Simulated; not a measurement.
Input file:

```yaml
crystal:
  lattice:
    - [-2.9041833255, 2.9041833255, 5.4342236779]
    - [2.9041833255, -2.9041833255, 5.4342236779]
    - [2.9041833255, 2.9041833255, -5.4342236779]
  atoms:
    - { symbol: Cd, position: [0.0, 0.0, 0.0] }
    - { symbol: Ga, position: [0.75, 0.25, 0.5] }
    - { symbol: Ga, position: [0.5, 0.5, 0.0] }
    - { symbol: Se, position: [0.3994593649, 0.4103513832, 0.5341284912] }
    - { symbol: Se, position: [0.5896486168, 0.1237771081, -0.0108920183] }
    - { symbol: Se, position: [0.8762228919, 0.8653308736, 0.4658715088] }
    - { symbol: Se, position: [0.1346691264, 0.6005406351, 1.0108920183] }
basis:
  ecutwfc: 420
kpoints:
  mp_grid: { grid: [8, 8, 8] }
hamiltonian:
  xc: pbe
scf:
  occupations: { method: gaussian, width: 0.02 }
output:
  forces: true
  stress: true
  eigenvalues: true
  write_density: true
  write_potential: true
  elf: true
  volumetric_format: npy
relax:
  adjacent_minimum: "off"
  f_tol: 0.01
  max_steps: 30
  cell: { stress_tol: 0.1, fix: [volume] }
```

Launched with
```bash
dft run input.yaml --threads 2 --pin off --max-ram 5120MiB --backend cpu --events-out ev --progress --plain --runs-dir out
```

Method: DFT PBE, scalar-relativistic, plane waves, PAW.

Abridged output (final results; tables in files aren't shown):

```
SCF 4 converged in 5 iterations: F = -37701.181280 eV  dr2 = 6.99e-11
SCF converged after 5 iterations
Free energy (F): -37701.181280 eV
Harris-Foulkes:  -37701.181280 eV  (|F-HF|=8.00e-11)
Internal energy: -37701.181280 eV  (E = F + TS)
E sigma→0 (E₀):  -37701.181280 eV
Fermi energy:    7.207811 eV
--- Per-component energies (eV) ---
  E_band       = -2245.648213
  E_kinetic    = 1208.234933
  E_local      = -18361.167873  (includes V_loc(G=0)·N_el)
  E_nonlocal   = -1497.191766
  E_hartree    = 8812.589854
  E_xc         = -730.082213
  E_vxc        = -728.108946  (∫ρ·V_xc dr)
  E_paw        = -15709.545220  (= ΣΔE_a)
  E_vpaw       = -492.591915  (= ΣTr[D̂ρ^β])
  E_aug_tail   = -0.002574  (compensation charges beyond the density's cutoff)
  E_ewald      = -11424.016420
  E_smearing   =  0.000000  (= −TS)
--- Forces (eV/Å), atoms counted from 1 ---
  atom   1  Cd     0.00000000     0.00000000     0.00000000
  atom   2  Ga     0.00000000     0.00000000     0.00000000
  atom   3  Ga     0.00000000     0.00000000     0.00000000
  atom   4  Se    -0.00016210     0.00219303     0.00280616
  atom   5  Se     0.00219303     0.00016210    -0.00280616
  atom   6  Se     0.00016210    -0.00219303     0.00280616
  atom   7  Se    -0.00219303    -0.00016210    -0.00280616
--- Stress (GPa, compression-positive) ---
        1.014319       0.000000       0.000000
        0.000000       1.014319       0.000000
        0.000000       0.000000       1.069566
  P = ⅓ Tr σ = 1.0327 GPa (10.327 kbar)
--- Band table (eV; the first three rows and the last of 78) ---
  k-point 0: bands = ["-95.0494", "-56.1312", "-56.1100", "-56.1100", "-40.2019", "-40.2019", "-40.2019", "-40.2018", "-40.2003", "-40.2002", "-40.1999", "-40.1999", "-40.1435", "-40.1434", "-40.1434", "-40.1433", "-40.1123", "-40.1122", "-40.1121", "-40.1121", "-40.1011", "-40.1010", "-40.1010", "-40.1010", "-7.9275", "-7.9090", "-7.9090", "-7.7816", "-7.7736", "-7.7736", "-7.7478", "-7.7432", "-7.7129", "-7.7124", "-6.5791", "-5.1625", "-5.1625", "-5.0605", "-1.0566", "-1.0171", "-0.9952", "-0.9952", "-0.9830", "0.1987", "1.7710", "3.2764", "3.4557", "3.4811", "3.4811", "4.3263", "4.8592", "4.8592", "6.3806", "6.5135", "6.5135", "7.9019", "9.4514", "9.6777", "11.2746", "11.7129", "11.7129" ...
  k-point 1: bands = ["-95.0494", "-56.1312", "-56.1100", "-56.1100", "-40.2019", "-40.2019", "-40.2019", "-40.2018", "-40.2003", "-40.2002", "-40.2000", "-40.1999", "-40.1435", "-40.1434", "-40.1434", "-40.1433", "-40.1123", "-40.1122", "-40.1121", "-40.1121", "-40.1011", "-40.1010", "-40.1010", "-40.1010", "-7.9322", "-7.9072", "-7.9047", "-7.7850", "-7.7810", "-7.7731", "-7.7451", "-7.7426", "-7.7126", "-7.7125", "-6.5050", "-5.2190", "-5.2015", "-5.0636", "-1.0490", "-1.0298", "-1.0116", "-0.9969", "-0.9760", "0.2466", "1.7108", "3.1593", "3.2980", "3.6479", "3.8221", "4.2482", "4.9053", "5.0579", "5.7945", "6.2624", "6.4753", "8.5778", "9.5657", "10.1081", "10.8628", "11.6318", "11.9500 ...
  k-point 2: bands = ["-95.0494", "-56.1312", "-56.1100", "-56.1100", "-40.2020", "-40.2019", "-40.2019", "-40.2018", "-40.2002", "-40.2001", "-40.2000", "-40.2000", "-40.1435", "-40.1434", "-40.1434", "-40.1433", "-40.1123", "-40.1122", "-40.1121", "-40.1121", "-40.1011", "-40.1010", "-40.1010", "-40.1010", "-7.9414", "-7.9032", "-7.8939", "-7.8045", "-7.7853", "-7.7722", "-7.7420", "-7.7409", "-7.7129", "-7.7121", "-6.3022", "-5.3533", "-5.2828", "-5.1029", "-1.0828", "-1.0224", "-1.0081", "-1.0018", "-0.9689", "0.3505", "1.4543", "2.9484", "3.3183", "3.8697", "4.2347", "4.3804", "4.9080", "5.2412", "5.5330", "5.9222", "6.3596", "9.2808", "9.6272", "10.2349", "11.0171", "11.5959", "11.8769 ...
  k-point 77: bands = ["-95.0494", "-56.1312", "-56.1100", "-56.1100", "-40.2020", "-40.2019", "-40.2019", "-40.2018", "-40.2002", "-40.2002", "-40.1999", "-40.1999", "-40.1435", "-40.1434", "-40.1434", "-40.1433", "-40.1123", "-40.1122", "-40.1121", "-40.1121", "-40.1012", "-40.1010", "-40.1010", "-40.1010", "-7.9122", "-7.9122", "-7.9014", "-7.8389", "-7.7664", "-7.7664", "-7.7463", "-7.7406", "-7.7136", "-7.7108", "-6.0089", "-5.7812", "-5.1819", "-5.1819", "-1.1515", "-1.0354", "-1.0354", "-1.0172", "-0.9978", "0.9083", "1.1378", "3.2224", "4.0251", "4.0251", "4.2152", "5.0091", "5.0891", "5.2741", "5.2741", "5.7330", "5.7330", "9.0654", "9.1722", "9.6219", "9.6219", "10.2139", "10.4686" ...
--- Relaxed structure (3 steps of the walk, 3 accepted, 1 SCFs on fresh bases) ---
  F+E_penalty+E_count = -37701.18127996 eV   max|allowed force component| = 2.806e-3 eV/Å   (the final SCF, on the basis selected at the relaxed cell)
  cell:  # Å, volume = 183.3351 Å³
    - [-2.90325149, 2.90325149, 5.43771257]
    - [2.90325149, -2.90325149, 5.43771257]
    - [2.90325149, 2.90325149, -5.43771257]
  atoms:
    - { symbol: Cd, position: [0.0, 0.0, 0.0] }
    - { symbol: Ga, position: [0.74999999, 0.24999999, 0.49999999] }
    - { symbol: Ga, position: [0.49999999, 0.49999999, 0.0] }
    - { symbol: Se, position: [0.39723876, 0.41502602, 0.53363429] }
    - { symbol: Se, position: [0.58497397, 0.11860827, -0.01778725] }
    - { symbol: Se, position: [0.88139172, 0.86360447, 0.46636570] }
    - { symbol: Se, position: [0.13639552, 0.60276123, 1.01778725] }
```

The relaxation met its thresholds.

Time: 3.9 min on 2 threads of Arm Neoverse V1, with other jobs on the host, peak memory 0.96 GiB.